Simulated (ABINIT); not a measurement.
This ABINIT 10.8.3 (patched build) run on TiAu needs a look.

run.abi

```
# Pseudopotentials
pp_dirpath "./"
pseudos "Au.GGA_PBE-JTH.xml, Ti.GGA_PBE-JTH.xml"

# Structure
acell 3*1.0 Angstrom
rprim
     2.9864759274     0.0000000000     0.0000000000
    -1.4932379637     2.5863640209     0.0000000000
     0.0000000000     0.0000000000     4.5540180000
ntypat 2
znucl 79 22
natom 2
typat 1 2
xred
     0.3333333333     0.6666666667     0.5000000000
     0.0000000000     0.0000000000     0.0000000000

# Plane-wave basis
ecut 24.0
pawecutdg 46.0
pawxcdev 0

# k points
kptopt 1
ngkpt 10 10 6
nshiftk 1
shiftk 0.0 0.0 0.0

# Exchange and correlation
ixc 11

# Bands and occupations
nband 16
occopt 3
tsmear 0.00183747

# SCF cycle
nstep 100

# Output
iomode 3
prtwf 0
prtden 0
prteig 0
prtebands 0
enunit 2
```

Potentials or basis: JTH PAW PBE v2.0.

Run with:

```sh
$ abinit run.abi > log 2>&1
```

run.abo:

```text
.Version 10.8.3 of ABINIT
 Symmetries : space group P-6 m 2 (#187); Bravais hP (primitive hexag.)
================================================================================
 Values of the parameters that define the memory need of the present run
     intxc =       0    ionmov =       0      iscf =      17    lmnmax =      18
     lnmax =       6     mgfft =      40  mpssoang =       3    mqgrid =    3001
     natom =       2  nloc_mem =       2    nspden =       1   nspinor =       1
    nsppol =       1      nsym =      12    n1xccc =       1    ntypat =       2
    occopt =       3   xclevel =       2
       mpw =        1346          nfft =       29160          nkpt =          56
[... 51 lines left out ...]

 chkinp: Checking input parameters for consistency.

--- !ERROR
message: |
    For the SCF case, one and only one of the input tolerance criteria
    toldff, tolrff, toldfe, toldmag or tolvrs must differ from zero, while they are
    toldff=  0.000000E+00, tolrff=  0.000000E+00, toldfe=  0.000000E+00
[... 1 line left out ...]
    Action: change your input file and resubmit the job.
...

Checking consistency of input data against itself revealed some problem(s).
So, stopping. The details of the problem(s) are given in the error file or the standard output file (= "log" file).
In parallel, the details might not even be printed there. Then, try running in sequential to see the details.

--- !ERROR
message: |
    Checking consistency of input data against itself gave 1 inconsistency.
    The details of the problem can be FOUND ABOVE (or in output or log file).
    In parallel, the details might not even be printed there. Then, try running in sequential to see the details.
...
```

How did it end, and where is the flaw?

The input was rejected before any iteration. The input holds a flaw that was put in on purpose: no stopping criterion (tolvrs = left out).
